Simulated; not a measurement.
Runs of the program on TiH2. Symmetry: I4/mmm, No. 139, tetragonal system. Conventional cell: a = 3.193 Å, b = 3.193 Å, c = 4.267 Å, α = 90.00°, β = 90.00°, γ = 90.00°. Around Ti (site symmetry 4/mmm) lie 8 H at 1.92 Å. Around H (site symmetry -4m2) lie 4 Ti at 1.92 Å and 2 H at 2.13 Å.

| task | level | potentials or basis | spin | U | cell | k mesh | cutoff (eV) | smearing | double counting | hubbard projectors | other keys | mesh quality | gap on the mesh (eV) | pressure (GPa) | largest force (eV/Å) |
| --- | --- | --- | --- | --- | --- | --- | --- | --- | --- | --- | --- | --- | --- | --- | --- |
| atomic charges | HSE06 | built-in PAW | off | - | atoms moved at random, drawn with an rms of 0.15 Å | 7 × 7 × 7 | 420 | fermi-dirac 0.15 eV | - | - | accuracy = high | coarse | none | -1.2 | 2.04 |
| density of states | revPBE | built-in PAW | off | - | volume scaled by 1.25 | 12 × 12 × 12 | 450 | cold 0.025 eV | - | - | scf.occupations.method = cold; scf.occupations.width = 0.025; … | not flagged | none | -19.0 | - |
| relaxation of the atoms | LDA | built-in PAW earlier set | off | - | atoms relaxed from: atoms moved at random, drawn with an rms of 0.15 Å | 8 × 8 × 9 | 800 | gaussian 0.1 eV | - | - | - | not flagged | - | -8.9 | - |
| single point | PBEsol+D4+U | built-in PAW | off | Ti d U = 6 eV | as given | 12 × 12 × 12 | 420 | methfessel-paxton 0.1 eV | fll | ortho-atomic (the default) | - | not flagged | none | (a) | - |
| electric field gradients | BPBE | JTH PAW | non-collinear, ferromagnetic start | - | cell strained at random at fixed volume | 8 × 8 × 9 | 1230 | methfessel-paxton 0.1 eV | - | - | - | not flagged | none | -1.0 | 0.06 |
| relaxation of the atoms | r2SCAN | built-in PAW | SOC, no magnetisation | - | atoms relaxed from: atoms moved at random, drawn with an rms of 0.15 Å | 8 × 8 × 9 | 500 | cold 0.1 eV | - | - | hamiltonian.pseudopotentials = kind paw_fr; … | not flagged | - | -2.8 | - |

Q: Fill in the values left out.

A: (a) 1.9.

Caveats: some runs use coarse meshes; the PAW data sets come from PBE, with cores solved anew for the run's functional, which leaves a small shift of forces and pressure (some runs); the thresholds are loose for stress (some runs); U without spin polarisation on a metal has little footing (some runs); pairwise dispersion overbinds metals, which lowers pressure and volume (some runs); the U is typed as a test and isn't derived for this compound (some runs); the starting moments weren't kept (some runs).

A gap of «none» marks a metal or a gap under the smearing width.

Runs at the PBE level aren't shown here.

Timing: 6 timed runs behind this (inputs of 3 atoms) needed 4.9 to 91 s of wall time each (median 38 s), on 2 threads of Arm Neoverse V2 or Intel Xeon Platinum 8375C (Ice Lake). Of these: PBEsol+D4+U single point, 5.2 s; LDA relaxation, 20 s; r2SCAN relaxation with spin-orbit coupling, 85 s. Launch command: `dft run input.yaml --threads 2 --pin off --max-ram 5120MiB --backend cpu --events-out ev --progress --plain --runs-dir out`. Each time covers all that its run computed. The hosts were shared, and the program was a development build.
